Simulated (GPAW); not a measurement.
A run of GPAW 26.7.0:

The input run.py:

```python
import json
import numpy as np
from ase.dft.bandgap import bandgap
from ase.io import write
from ase.spacegroup import crystal
from gpaw import GPAW, PW
from gpaw.response.g0w0 import G0W0

# Se 4b
# Ge 4a
atoms = crystal(['Se', 'Ge'],
                basis=[[0.5, 0.0, 0.0],
                       [0.0, 0.0, 0.0]],
                spacegroup=225, setting=1,  # Fm-3m
                cellpar=[5.61690731, 5.61690731, 5.61690731, 90.0, 90.0, 90.0],
                primitive_cell=True)

calc = GPAW(mode=PW(450),
            xc='LDA',
            kpts={'size': (4, 4, 4), 'gamma': True},
            occupations={'name': 'fermi-dirac', 'width': 0.001},
            nbands=13,
            convergence={'density': 1e-06},
            maxiter=150,
            txt='gpaw.txt')
atoms.calc = calc
energy = atoms.get_potential_energy()
calc.write('gs.gpw')
write('result.traj', atoms)
print(f'Energy: {energy:.6f} eV')
print('Fermi level:', round(calc.get_fermi_level(), 4), 'eV')
print(f'Gap: {bandgap(calc)[0]:.4f} eV, direct: {bandgap(calc, direct=True)[0]:.4f} eV')

calc.diagonalize_full_hamiltonian(nbands=288)
calc.write('full.gpw', mode='all')

ibz = calc.get_ibz_k_points()
gap, vbm, cbm = bandgap(calc, output=None)
gap, direct, _ = bandgap(calc, direct=True, output=None)
gamma = int(np.abs(ibz).sum(1).argmin())
kpts = sorted({gamma, vbm[1], cbm[1], direct[1]})
gw = G0W0(calc='full.gpw',
          filename='gw',
          ecut=200,
          ecut_extrapolation=True,
          relbands=(-1, 1),
          kpts=kpts,
          integrate_gamma='1BZ',
          ppa=True)
gw.calculate()
results = {mode: {key: np.asarray(r[key]).tolist() for key in ['f', 'eps', 'vxc', 'exx', 'sigma', 'Z', 'qp', 'sigma_eskn']}
           for mode, r in gw.all_results.items()}
json.dump({'kpts': ibz[kpts].tolist(), 'results': results}, open('gw.json', 'w'))
for mode, r in results.items():
    f, qp = np.array(r['f']), np.array(r['qp'])
    print(mode, 'quasiparticle energies (eV):')
    print(qp.round(3))
    print(mode, 'gap:', round(qp[f < 0.5].min() - qp[f > 0.5].max(), 4), 'eV')
```

Potentials or basis: the program's PAW data sets (release 1.2.1) made for this functional, pw.

Command:

```console
$ OMP_NUM_THREADS=1 python run.py
```

Hardware: 1 thread of Arm Neoverse V1 (shared host).

Estimate the wall time of this run.

Run time: 14 min on 1 thread of Arm Neoverse V1, with other jobs on the host, peak memory 0.38 GiB. Counts: scf iterations 10, plane waves 982, bands 13, k points 8.
